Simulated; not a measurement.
**HCl: the band gap up the ladder of functionals**

The task here is to estimate one member of a computed series from the others.

Program: an electronic-structure code. PAW datasets, plane waves. Calculated at 0 K for a non-magnetic cell.

## Starting point

The cell was relaxed beforehand with r2SCAN+rVV10.

Space group I4mm (No. 107), tetragonal; a = 3.837 Å, c = 5.144 Å in the conventional setting, 18.93 Å³ an atom. Around H lie 1 Cl at 1.29 Å; around Cl lie 1 H at 1.29 Å.

As a file:

```cif
data_structure
_symmetry_space_group_name_H-M 'P 1'
_symmetry_Int_Tables_number 1
_cell_length_a 3.7385
_cell_length_b 3.7385
_cell_length_c 3.7385
_cell_angle_alpha 118.266
_cell_angle_beta 118.224
_cell_angle_gamma 93.067
_cell_volume 37.87
loop_
_atom_site_label
_atom_site_type_symbol
_atom_site_fract_x
_atom_site_fract_y
_atom_site_fract_z
_atom_site_occupancy
H1 H 0.70888 0.70888 0.00000 1
Cl1 Cl 0.95912 0.95912 0.00000 1
```

Set-up of the first run:

Contents of input.yaml:

```yaml
crystal:
  lattice:
    - [-1.9180211675, 1.9191982317, 2.5718405376]
    - [1.9180211675, -1.9191982317, 2.5718405376]
    - [1.9180211675, 1.9191982317, -2.5718405376]
  atoms:
    - { symbol: H, position: [0.7088814145, 0.7088814145, 0.0] }
    - { symbol: Cl, position: [0.9591185855, 0.9591185855, 0.0] }
kpoints:
  mp_grid: { grid: [10, 10, 10] }
  band_path:
    path:
      - [[0.0, 0.0, 0.0], [0.5, 0.5, -0.5], [0.3890460722131, 0.6109539277869, -0.3890460722131]]
      - [[-0.3890460722131, 0.3890460722131, 0.3890460722131], [0.0, 0.0, 0.0], [0.3892167860487, -0.3892167860487, 0.3892167860487]]
      - [[0.6107832139513, 0.3892167860487, -0.3892167860487], [0.5, 0.5, -0.5]]
      - [[0.0, 0.0, 0.0], [-1.863588627199e-17, 0.5, 1.863588627199e-17], [0.25, 0.25, 0.25], [0.5, -1.863588627199e-17, 1.863588627199e-17], [0.0, 0.0, 0.0], [-9.085457407725e-19, 9.085457407725e-19, 0.5], [0.25, 0.25, 0.25]]
    npoints: 10
hamiltonian:
  xc: pbe
scf:
  occupations: { method: fermi_dirac, width: 0.02 }
  n_extra_bands: 4
output:
  forces: true
  stress: true
  eigenvalues: true
```

Started as:

```sh
> dft run input.yaml --threads 2 --pin off --max-ram 2211MiB --backend cpu --events-out ev --progress --plain --runs-dir out
```

Among the steps run: PBE band path; r2SCAN at the same geometry; Single point with HSE06; PBE0 at the same geometry; LDA; One-shot GW from PBE; DDH-PBE0; Single point with Hartree-Fock; Single point with LC-ωPBE.

One table of the session follows, with a row left open; its other results are not shown here.

```
                     level  gap (eV)
                       PBE      5.26
                    r2SCAN      5.90
                     HSE06      6.75
                      PBE0         ?
                       LDA      4.84
G0W0@PBE (113 empty bands)      8.53
G0W0@PBE (280 empty bands)      8.66
                  DDH-PBE0      9.20
              Hartree-Fock     14.15
                   LC-ωPBE     12.41
```

Estimate the missing values for PBE0.

As computed: gap (eV): 7.50. In the column «gap (eV)» it lies between HSE06 (6.75) and G0W0@PBE (113 empty bands) (8.53).

Meshes: PBE 10×10×10, r2SCAN 10×10×10, HSE06 6×6×6, PBE0 6×6×6, LDA 10×10×10, DDH-PBE0 6×6×6, Hartree-Fock 6×6×6, LC-ωPBE 6×6×6.

In words: The gap runs from 4.84 eV (LDA) to 14.15 eV (Hartree-Fock). PBE reaches 61 % of the G0W0@PBE value, and r2SCAN 68 %. PBE0 lies 0.75 eV above HSE06, which differs from it by screening the long-range exchange. Hartree-Fock lies above G0W0@PBE by 5.5 eV. The levels disagree on whether the gap is direct. G0W0 here is at a finite number of bands, screening cutoff and k mesh, not at the basis limit.

To keep in mind: Warnings in the runs' records: stress scf threshold loose, stress exchange threshold loose.

Time and hardware: 10 timed runs behind this (inputs of 2 atoms) took 3.7 s to 23 min of wall time each (median 36 s), on 2 threads of Arm Neoverse V1. Of these: LDA single point, 3.7 s; PBE band structure, 4.3 s; r2SCAN single point, 9.1 s; LC-wPBE single point, 32 s; PBE0 single point, 35 s; HSE06 single point, 38 s. Each time covers all that its run computed. The hosts were shared, so the times are rough. The program was a development build.
